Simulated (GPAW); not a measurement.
# GaSe (R3m) in GPAW: equation of state

Aim: energy against volume of GaSe in PBEsol, for its equilibrium volume and stiffness.

Program: GPAW 26.7.0. These are calculated values, not measurements. Logs are shortened: lines on timing, memory, paths and dates and some standing lists are left out, and cuts for length are marked. The log counts tension as positive stress, the text compression.

**1. The structure**

Symmetry: R3m, No. 160, trigonal system. The conventional cell has a = 3.774 Å, b = 3.774 Å, c = 26.114 Å, α = 90.00°, β = 90.00°, γ = 120.00°. Se (site symmetry 3m) has 3 Ga at 2.47 Å as nearest neighbours. Around Se (site symmetry 3m) lie 3 Ga at 2.47 Å. Ga (site symmetry 3m) has 1 Ga at 2.44 Å and 3 Se at 2.47 Å as nearest neighbours. Around Ga (site symmetry 3m) lie 1 Ga at 2.44 Å and 3 Se at 2.47 Å.

Measurements of this composition are mostly on another form, of space group No. 187.

**2. Equation of state, PBEsol**

run.py reads:

```python
from ase import Atoms
from ase.eos import EquationOfState
from ase.io import Trajectory
from ase.units import GPa
from ase.parallel import parprint
from gpaw import GPAW, PW, setup_paths

setup_paths.insert(0, '.')

atoms = Atoms(['Se', 'Se', 'Ga', 'Ga'],
              cell=[[1.8870902652, 1.0895120726, 8.7046986292],
                    [-1.8870902652, 1.0895120726, 8.7046986292],
                    [0.0, -2.1790241452, 8.7046986292]],
              scaled_positions=[[0.57597467, 0.57597467, 0.57597467],
                                [0.75767237, 0.75767237, 0.75767237],
                                [0.95353952, 0.95353952, 0.95353952],
                                [0.04681344, 0.04681344, 0.04681344]],
              pbc=True)

traj = Trajectory('eos.traj', 'w')
volumes, energies = [], []
for x in [0.94, 0.96, 0.98, 1.0, 1.02, 1.04, 1.06]:
    a = atoms.copy()
    a.set_cell(atoms.cell * x**(1 / 3), scale_atoms=True)
    calc = GPAW(mode=PW(600),
                xc='PBEsol',
                kpts={'size': (8, 8, 8), 'gamma': True},
                occupations={'name': 'fermi-dirac', 'width': 0.05},
                nbands=20,
                convergence={'density': 1e-05, 'energy': 1e-05},
                maxiter=150,
                txt=f'eos-{x:.2f}.txt')
    a.calc = calc
    energies.append(a.get_potential_energy(force_consistent=True))
    volumes.append(a.get_volume())
    p = -a.get_stress()[:3].mean() / GPa
    calc.write(f'eos-{x:.2f}.gpw')
    traj.write(a)
    parprint(f'{x:.2f} {volumes[-1]:10.4f} A^3 {energies[-1]:14.6f} eV {p:9.3f} GPa', flush=True)

v0, e0, B = EquationOfState(volumes, energies, eos='birchmurnaghan').fit()
parprint(f'V0 = {v0:.4f} A^3, E0 = {e0:.6f} eV, B0 = {B / GPa:.2f} GPa')
```

Potentials or basis: PAW data sets generated in the run's folder for this functional, pw.

Started as:

```sh
$ gpaw-setup -f PBEsol Ga Se
$ OMP_NUM_THREADS=1 mpirun -n 4 gpaw python run.py
```

Log:

```text
__  _  _
 | _ |_)|_||  |
 |__||  | ||/\| - 26.7.0

Input parameters:
  mode=PW(ecut=600.0),
  convergence={'density': 1e-05, 'energy': 1e-05},
  kpts=MonkhorstPack(size=(8, 8, 8), gamma=True),
  maxiter=150,
  nbands=20,
  occupations=Occupations(name='fermi-dirac', width=0.05),
  xc=XC(name='PBEsol')

Diagonalizing LCAO Hamiltonian
Converting LCAO to pw mode

       Ga

       Se

       Se

       Ga

Atoms  # Å, Bohr magnetons
|   | symbol |         x |        y |         z |    initial magnetic moments |
|---|--------|-----------|----------|-----------|-----------------------------|
| 0 |     Se |  0.000000 | 0.000000 | 14.734011 | ( 0.0000,  0.0000,  0.0000) |
| 1 |     Se | -0.000000 | 0.000000 | 19.382021 | ( 0.0000,  0.0000,  0.0000) |
| 2 |     Ga |  0.000000 | 0.000000 | 24.392500 | ( 0.0000,  0.0000,  0.0000) |
| 3 |     Ga | -0.000000 | 0.000000 |  1.197535 | ( 0.0000,  0.0000,  0.0000) |

Unit cell  # Å
| periodic |         x |         y |        z |  lengths |    angles |
|----------|-----------|-----------|----------|----------|-----------|
|      yes |  1.848567 |  1.067271 | 8.527002 | 8.790110 | 24.279965 |
|      yes | -1.848567 |  1.067271 | 8.527002 | 8.790110 | 24.279965 |
|      yes |  0.000000 | -2.134542 | 8.527002 | 8.790110 | 24.279965 |

Number of symmetries: 6
Symmetry operations  # r_c * U_cc + t_c -> r_c
|   | kind |            matrix            |
|---|------|------------------------------|
| 0 |  E   |  1, 0, 0,  0, 1, 0,  0, 0, 1 |
| 1 |  σ   |  1, 0, 0,  0, 0, 1,  0, 1, 0 |
| 2 |  σ   |  0, 1, 0,  1, 0, 0,  0, 0, 1 |
| 3 |  C3  |  0, 1, 0,  0, 0, 1,  1, 0, 0 |
| 4 |  C3  |  0, 0, 1,  1, 0, 0,  0, 1, 0 |
| 5 |  σ   |  0, 0, 1,  0, 1, 0,  1, 0, 0 |

BZ-sampling:
  Number of BZ points: 512
  Number of IBZ points: 65

  Monkhorst-Pack size: [8, 8, 8]
  Monkhorst-Pack shift: [0.0625, 0.0625, 0.0625]

K-points  # in reciprocal-cell coordinates
|     |                                coordinates |     weight |
|-----|--------------------------------------------|------------|
|   0 | (  0.00000000,   0.00000000,   0.00000000) | 0.00195312 |
|   1 | (  0.12500000,   0.00000000,  -0.12500000) | 0.01171875 |
|   2 | (  0.12500000,   0.00000000,   0.00000000) | 0.01171875 |
|   3 | (  0.12500000,   0.12500000,  -0.12500000) | 0.01171875 |
|   4 | (  0.12500000,   0.12500000,   0.00000000) | 0.01171875 |
|   5 | (  0.12500000,   0.12500000,   0.12500000) | 0.00390625 |
|   6 | (  0.25000000,  -0.12500000,  -0.12500000) | 0.01171875 |
|   7 | (  0.25000000,   0.00000000,  -0.25000000) | 0.01171875 |
|   8 | (  0.25000000,   0.00000000,  -0.12500000) | 0.02343750 |
|   9 | (  0.25000000,   0.00000000,   0.00000000) | 0.01171875 |
| ... |                                            |            |
|  64 | (  0.50000000,   0.50000000,   0.50000000) | 0.00195312 |

Plane wave coefficients: 3409
Cutoff: 600.0 eV

Spin-components: 1 (collinear spins)
Bands:           20
Projectors:      20
Spin-degeneracy: 2
Datatype:        complex128

Parallelization:
  kpt:    4
  domain: 1
  band:   1

Density:
  Valence electrons: 18.0
  Components: 1
  Grid points: [50 50 50]
  Charge: 0.0  # |e|

Potential:
  Grid points: [50 50 50]

species:
  Se:
    name:    Selenium
    Z:       34.0
    valence: 6
    core:    28
    charge:  0.0  # [|e|]
    compensation charges:
      type: gauss
      rc: 0.27  # [Å]
      lmax: 2
    cutoffs:
      filter: 1.77  # [Å]
      core: 2.67  # [Å]
    projectors
    | kind |    occ | energy [eV] | rcut [Å] |
    |------|--------|-------------|----------|
    |   4s |  2.000 |     -17.281 |    0.847 |
    |   4p |  4.000 |      -6.511 |    1.005 |
    |    s |        |       9.930 |    0.847 |
    |    p |        |      20.700 |    1.005 |
    |    d |        |       0.000 |    0.847 |

    Using partial waves for Se as LCAO basis

  Ga:
    name:    Gallium
    Z:       31.0
    valence: 3
    core:    28
    charge:  0.0  # [|e|]
    compensation charges:
      type: gauss
      rc: 0.37  # [Å]
      lmax: 2
    cutoffs:
      filter: 2.06  # [Å]
      core: 4.17  # [Å]
    projectors
    | kind |    occ | energy [eV] | rcut [Å] |
    |------|--------|-------------|----------|
    |   4s |  2.000 |      -8.959 |    1.164 |
    |   4p |  1.000 |      -2.572 |    1.164 |
    |    s |        |      18.252 |    1.164 |
    |    p |        |      24.640 |    1.164 |
    |    d |        |       0.000 |    1.164 |

    Using partial waves for Ga as LCAO basis

Reference energy: -237805.533997  # eV

eigensolver:
  PPCG
  Converge bands: occupied
  niter=2

density mixing:
  MSR1-Mixer
  Pratt-step length: 0.05
  Maximum mixing coefficient: 0.75
  Old densities: 10
  SVD Regularization: 0.005
  Good broyden scale: 1.0
  Trust region scale: 1.0
  Backstep threshold: 4.0
  History deletion threshold: 6.0
  Fourier metric: weight=20.0, sigma=0.015

occupation numbers:
  Fermi-Dirac:
    width: 0.0500  # eV

poisson solver:
  ecut: 4800.0  # eV

xc functional:
  name: PBEsol with 2 nearest neighbor stencil

convergence criteria:
- Maximum integral of absolute [dens]ity change: 1e-05 electrons / valence electron
- Maximum [total energy] change in last 3 cyles: 1e-05 eV / valence electron
- Maximum integral of absolute [eigenst]ate change: 4e-08 eV^2 / valence electron
maximum number of iterations: 150

SCF iterations
|iter     | |      energy | eigst |  dens |
|---------|-|-------------|-------|-------|
|iter:   1| |  -16.664147 | -0.46 |       |
|iter:   2| |  -16.642641 | -2.33 | -1.00 |
|iter:   3| |  -16.510068 | -2.23 | -1.03 |
|iter:   4| |  -16.529365 | -2.63 | -1.57 |
|iter:   5| |  -16.493914 | -3.18 | -1.66 |
|iter:   6| |  -16.494107 | -4.76 | -2.30 |
|iter:   7| |  -16.494154 | -5.71 | -2.88 |
|iter:   8| |  -16.494156c| -6.85 | -3.67 |
|iter:   9| |  -16.494156c| -7.92c| -4.24 |
|iter:  10| |  -16.494156c| -7.99c| -4.66 |
|iter:  11| |  -16.494156c| -8.49c| -5.18c|

Converged in 11 steps
Energy contributions relative to reference atoms: (reference = -237805.533997)

Energy contributions:
  Kinetic:          54.605425
  Coulomb:         -48.642697
  Zero:              0.019922
  External:          0.000000
  Xc:              -22.476806
  Entropy:          -0.000000
  Spinorbit:         0.000000
  ----------------------------
  Free energy:     -16.494156
  Extrapolated:    -16.494156

dipole moment: (-0.000000, -0.000000, 21.059713)  # |e|*Ang

Fermi level: 4.728
Eigenvalues  # (at kpt = [0.000, 0.000, 0.000])
| band index |      eig [eV] | occ [0-2] |
|------------|---------------|-----------|
|          0 |       -10.288 |     2.000 |
|          1 |       -10.047 |     2.000 |
|          2 |        -2.875 |     2.000 |
|          3 |         0.336 |     2.000 |
|          4 |         2.833 |     2.000 |
|          5 |         2.833 |     2.000 |
[... 9 lines left out ...]
|         15 |        10.653 |     0.000 |
|         16 |        11.055 |     0.000 |
|        ... |               |           |
|         19 |        13.673 |     0.000 |

Gap: 1.551 eV
Transition (v -> c):
  (s=0, k=64, n=8, [0.50, 0.50, 0.50]) -> (s=0, k=64, n=9, [0.50, 0.50, 0.50])
No difference between direct/indirect transitions

Stress tensor  # eV/Ang^3
|         x |         y |         z |
|-----------|-----------|-----------|
| -0.025126 | -0.000000 | -0.000000 |
| -0.000000 | -0.025126 | -0.000000 |
| -0.000000 | -0.000000 | -0.025786 |

# Writing to eos-0.94.gpw (mode='')
```

It took 26 min on 4 MPI ranks of Arm Neoverse N1, shared host; peak memory 0.78 GiB.

Results:

```yaml
Equilibrium_volume: 26.88 Å³/atom
Bulk_modulus_at_fixed_shape_and_positions: 56 GPa
Pressure_derivative_of_the_bulk_modulus: 4.6
```

Energy against volume, from the lowest point:
```csv
volume (Å³/atom),energy (meV/atom)
25.235,19.72
25.772,8.62
26.308,2.21
26.845,0.00
27.382,1.54
27.919,6.43
28.456,14.32
```

Caveat: the cell was scaled at fixed shape and fractional positions, which overstates the stiffness of a crystal with free parameters, most of all of layers and chains; the program warned that so skewed a cell can give wrong results.
